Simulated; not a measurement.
# SnSeS (P3m1): how far a G0W0 gap depends on its settings

Aim: test how the G0W0 gap of SnSeS, database structure moves with the number of bands, the screening cutoff and the other choices.

Program: an electronic-structure code. G0W0, plane waves. No spin polarisation and no zero-point or thermal motion.

2 further runs of the same task are left out: 2 that didn't finish. Runs told in other sessions of the task aren't counted.

### 1 The system as given

The cell was relaxed beforehand with r2SCAN+rVV10.

It is trigonal, P3m1 (No. 156); a = 3.744 Å, c = 6.097 Å in the conventional setting, 24.67 Å³ an atom. Around Sn lie 3 S at 2.60 Å and 3 Se at 2.68 Å; around Se lie 3 Sn at 2.68 Å; around S lie 3 Sn at 2.60 Å.

The structure in full:

```xyz
3
Lattice="3.7436 0.0000 0.0000 -1.8718 3.2420 0.0000 0.0000 0.0000 6.0968" Properties=species:S:1:pos:R:3 pbc="T T T"
Sn    0.0000    2.1613    0.0478
Se    0.0000    0.0000    4.5526
S     1.8718    1.0807    1.4965
```

### 2 From HSE06, 30 empty bands, 40 eV

Contents of input.yaml:

```yaml
crystal:
  lattice:
    - [3.7435629705, 0.0, 0.0]
    - [-1.8717814852, 3.2420206331, 0.0]
    - [0.0, 0.0, 6.0968352019]
  atoms:
    - { symbol: Sn, position: [0.3333333333, 0.6666666667, 0.0078326934] }
    - { symbol: Se, position: [0.0, 0.0, 0.7467171931] }
    - { symbol: S, position: [0.6666666667, 0.3333333333, 0.2454511135] }
kpoints:
  mp_grid: { grid: [6, 6, 2] }
hamiltonian:
  xc: hse06
scf:
  occupations: { method: fixed }
gw:
  n_empty_bands: 30
  ecut_chi: 40
  qp_bands: [v1, c1]
  qp_kpoints: band_edges
  screening: { model: contour_deformation }
```

The run is started by

```bash
> dft run input.yaml --threads 4 --pin off --max-ram 4608MiB --backend cpu --events-out ev --progress --plain --runs-dir out
```

### 3 From LDA, 60 empty bands, 80 eV

input.yaml, as its differences from that of step 2:

```diff
@@ -12,3 +12,3 @@
 hamiltonian:
-  xc: hse06
+  xc: lda
 scf:
@@ -16,6 +16,6 @@
 gw:
-  n_empty_bands: 30
-  ecut_chi: 40
+  n_empty_bands: 60
+  ecut_chi: 80
   qp_bands: [v1, c1]
   qp_kpoints: band_edges
-  screening: { model: contour_deformation }
+  screening: { model: godby_needs }
```

### 4 From PBE, 60 empty bands, 80 eV, plasmon_pole_fit_frequency 5

input.yaml, as its differences from that of step 3:

```diff
@@ -12,3 +12,3 @@
 hamiltonian:
-  xc: lda
+  xc: pbe
 scf:
@@ -21 +21,2 @@
   screening: { model: godby_needs }
+  plasmon_pole_fit_frequency: 5
```

Q: Predict the outcome of this session. Wanted: for each run, start; potentials; frequencies; empty bands; cutoff; Kohn-Sham gap; G0W0 gap.

**Answer**, as computed:

| start | potentials | frequencies | empty bands | cutoff (eV) | mesh | Kohn-Sham gap (eV) | G0W0 gap (eV) |
| --- | --- | --- | --- | --- | --- | --- | --- |
| HSE06 | PAW | full | 30 | 40 | 6×6×2 | 1.72 | 2.05 |
| LDA | PAW | pole | 60 | 80 | 6×6×2 | 0.88 | 1.57 |
| PBE | PAW | pole at 5 eV | 60 | 80 | 6×6×2 | 1.02 | 1.67 |

Gaps are those on each run's own mesh.

**Reading.** Over the runs in the table the G0W0 gap on the mesh spans 1.57 to 2.05 eV, and the shift from the starting levels +0.33 to +0.69 eV; where more than one setting differs between two runs, no single one explains their difference. No extrapolation in bands, cutoff or mesh was made for G0W0. Spin-orbit coupling is left out.

Cost: 3 timed runs behind this (inputs of 3 atoms) needed 24 to 58 s of wall time each, on 4 threads of Arm Neoverse N1. The hosts were shared, and the program was a development build.
